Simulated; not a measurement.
All numbers below come from an electronic-structure code, DFT PBE, scalar-relativistic, plane waves, PAW. All cells share a 420 eV cutoff and Γ-centred k meshes spaced about 0.3 Å⁻¹ or finer (0.25 for metals, 2π included). No spin polarisation.

A is a structure of NbH₂ on record, a cell as deposited in COD. B is the lowest cell that a search over 26 trial structures found without seeing A, relaxed at this level.

A.

```cif
data_structure
_symmetry_space_group_name_H-M 'Fm-3m'
_symmetry_Int_Tables_number 225
_cell_length_a 4.5630
_cell_length_b 4.5630
_cell_length_c 4.5630
_cell_angle_alpha 90.000
_cell_angle_beta 90.000
_cell_angle_gamma 90.000
_cell_volume 95.01
loop_
_atom_site_label
_atom_site_type_symbol
_atom_site_symmetry_multiplicity
_atom_site_Wyckoff_symbol
_atom_site_fract_x
_atom_site_fract_y
_atom_site_fract_z
_atom_site_occupancy
Nb1 Nb 4 a 0.00000 0.00000 0.00000 1
H1 H 8 c 0.25000 0.75000 0.75000 1
```

B.

```cif
data_structure
_symmetry_space_group_name_H-M 'Fm-3m'
_symmetry_Int_Tables_number 225
_cell_length_a 4.5600
_cell_length_b 4.5600
_cell_length_c 4.5600
_cell_angle_alpha 90.000
_cell_angle_beta 90.000
_cell_angle_gamma 90.000
_cell_volume 94.82
loop_
_atom_site_label
_atom_site_type_symbol
_atom_site_symmetry_multiplicity
_atom_site_Wyckoff_symbol
_atom_site_fract_x
_atom_site_fract_y
_atom_site_fract_z
_atom_site_occupancy
Nb1 Nb 4 a 0.00000 0.00000 0.00000 1
H1 H 8 c 0.25000 0.75000 0.75000 1
```

**Question.** Relax A in the same way. Is it the structure of B, and which is lower?

**Answer.** A relaxes into the same structure; its volume changes by −0.2 % to 7.90 Å³/atom. The two are level, and the search found it.

Some types were kept out of the candidates beforehand, so the set may lack a known form.

Timing: 3 of the runs behind this (PBE cell relaxation; inputs of 3 atoms) took 6 to 7 s of wall time each, on one thread of AMD EPYC 7R43 (Zen 3). Launch command: `dft run input.yaml --threads 1 --pin off --max-ram 2560MiB --backend cpu --events-out ev --progress --plain --runs-dir out`. The hosts were shared, and the program was a development build.
